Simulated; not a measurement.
HBr on a (100) slab of TaN (P-6m2 (No. 187)), 6 planes, outer planes Ta (top) and N (bottom), 1 a cell of 33.7 Å², relaxed and still whole (its atoms last):

```
CELL_PARAMETERS angstrom
5.76159 0.00000 0.00000
0.00000 5.85703 0.00000
0.00000 0.00000 25.44672
ATOMIC_POSITIONS crystal
N 0.00000 0.75000 0.31438
N 0.00000 0.25000 0.31438
N 0.50000 0.75000 0.31438
N 0.50000 0.25000 0.31438
Ta 0.25000 0.00000 0.34760
Ta 0.25000 0.50000 0.34760
Ta 0.75000 0.00000 0.34760
Ta 0.75000 0.50000 0.34760
N 0.00000 0.50000 0.41405
N 0.00000 0.00000 0.41405
N 0.50000 0.50000 0.41405
N 0.50000 0.00000 0.41405
Ta 0.25000 0.75012 0.44844
Ta 0.25000 0.24988 0.44844
Ta 0.75000 0.75008 0.44856
Ta 0.75000 0.24992 0.44856
N 0.99990 0.24971 0.51485
N 0.99990 0.75029 0.51485
N 0.50010 0.24971 0.51485
N 0.50010 0.75029 0.51485
Ta 0.25000 0.50000 0.54788
Ta 0.25000 0.00000 0.54948
Ta 0.75000 0.50000 0.54943
Ta 0.75000 0.00000 0.54837
Br 0.25000 0.50000 0.70964
H 0.25000 0.50000 0.65251
```

Level of theory: DFT PBE+D3(BJ), scalar-relativistic, plane waves, PAW. Settings: cutoff 420 eV, Γ-centred mesh 3×3×1 on the computed 26-atom cell, Gaussian smearing of 0.10 eV; no spin polarisation. A dipole correction removes the field between periodic images along c.

It binds with 0.23 eV a molecule against the clean slab and the free molecule (no zero-point or thermal terms); its shortest contact is H–Ta 2.66 Å. Take first-order desorption with no barrier to adsorption, no reaction on the face and an assumed prefactor of 10^13 s⁻¹.

(1) How long does a molecule stay at 400 K?

(2) Where does its peak lie in a desorption experiment heated at 5 K/s?

(3) Another start (flat) ends as Br + H with E_ads = -4.30 eV (negative is bound). What does this add?

Results:

(1) τ = ν⁻¹·exp(E/k_BT) with k_BT = 0.0345 eV: E/k_BT = 6.7, so τ ≈ 8×10^-11 s. At about one hit a site a second (10⁻⁶ mbar) the coverage is near τ × 1 s⁻¹, so a layer needs more than atmospheric pressure.

(2) The peak obeys E/(k_B·T_p²) = (ν/β)·exp(−E/k_BT_p). Solving gives T_p ≈ 91 K (E/k_BT_p = 29.4). An error of 0.1 eV in E moves it by about 39 K, and larger molecules have larger prefactors, which lowers it.

(3) The reacted state lies 4.08 eV below the whole molecule, and a relaxation reached it with no barrier from that start. The whole molecule may then be a precursor, and τ and T_p above hold only if it doesn't react first.

The reference crystal is a form of TaN, which isn't its usual structure.

Wall times, where recorded: PBE+D3(BJ) single point (3 runs, 2 to 26 atoms), 0.74 to 7 s each; PBE+D3(BJ) cell relaxation (2 atoms), 9.6 s; PBE+D3(BJ) relaxation (4 runs, 2 to 26 atoms), 13 s to 3.7 min each. They ran on 4 threads of various AMD EPYC and Intel Xeon processors. Launch command of the longest: `dft run input.yaml --threads 4 --pin off --max-ram 10240MiB --backend cpu --events-out ev --progress --plain --runs-dir out`. Each time covers all that its run computed. The hosts were shared, so the times are rough. The program was a development build.
